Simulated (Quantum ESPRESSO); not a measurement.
HgS:

```
CELL_PARAMETERS angstrom
0.00000 2.92585 2.92585
2.92585 0.00000 2.92585
2.92585 2.92585 0.00000
ATOMIC_POSITIONS crystal
Hg 0.00000 0.00000 0.00000
S 0.75000 0.75000 0.75000
```

Measurements of this composition are mostly on another form, of space group No. 152.

Base run:

- Program: Quantum ESPRESSO 7.5
- Functional: PBE
- Potentials or basis: SSSP 1.3 efficiency PBE
- Cutoff: 816 eV
- Density cutoff: 5987 eV
- k mesh: 8 × 8 × 8
- Occupations: fermi-dirac, width 0.05 eV
- Spin: no spin polarisation

Its results: band gap on the k mesh none (metal or under the smearing width); pressure 4.0 GPa.

Task: The run is repeated on the same cell with these changes: potentials or basis from SSSP 1.3 efficiency PBE to PseudoDojo 0.4 FR PBE standard; cutoff from 816 eV to 898 eV; density cutoff from 5987 eV to 3592 eV; spin from no spin polarisation to spin-orbit coupling, no magnetisation. What comes out?

Result: Band gap on the k mesh 0.11 eV, direct; pressure 3.5 GPa.

Caveats: spin-orbit coupling is left out, which moves the levels of the heavy elements (some runs).

Wall times with 2 atoms in the input: PBE band structure, 90 s; PBE band structure with spin-orbit coupling, 6.7 min. They ran on one thread of Arm Neoverse V2. The times give a sense of scale, and aren't a controlled comparison. The hosts were shared with other jobs.
